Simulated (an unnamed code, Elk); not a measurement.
How settings move the results for HfOs

```
Hf Os
1.0
     3.23900    0.00000    0.00000
     0.00000    3.23900    0.00000
     0.00000    0.00000    3.23900
Hf Os
1 1
Direct
  0.00000 0.00000 0.00000
  0.50000 0.50000 0.50000
```

Atom numbers follow the list: Hf1, Os2.

The cell is COD entry 1523505, as deposited and not checked against the literature; nothing was relaxed.

Spin–orbit coupling is left out, though it moves levels of the heavy atoms by tenths of an eV or more.

Sphere radii of the base run: Hf 2.44, Os 2.44 bohr.

Computed with DFT, PBE, all-electron APW+lo, Dirac cores, scalar-relativistic bands in Elk 11.2.3 with local patches.

Settings: a Γ-centred 10×10×10 k mesh, Fermi–Dirac smearing of 0.0272 eV, R·Kmax = 8 on the mean sphere radius, lmax = 10, no spin polarisation; the unnamed code's LAPW agrees with Elk's plain run of this crystal in finding no gap (where the two part, Elk's levels and gaps are left out). One setting is then changed at a time.

```tsv
nrmtscf	free energy less the base's (meV/atom)	Hf1 1s below the Fermi level (eV)	charge in the sphere of Hf1 (e)	loops	basis size at Γ
2.0 (base)	0.0	65197.03	69.634	18	220
0.5	6.8	65197.03	69.615	19	220
1.0	0.0	65197.02	69.635	18	220
1.5	0.0	65197.03	69.634	18	220
3.0	0.0	65197.03	69.634	18	220
```

Wall time with 2 atoms in the input: unnamed code, 36 s, on one thread of Arm Neoverse N1 (where recorded). The times give a sense of scale. Some hosts were shared, so the times are rough. The unnamed code was a development build.
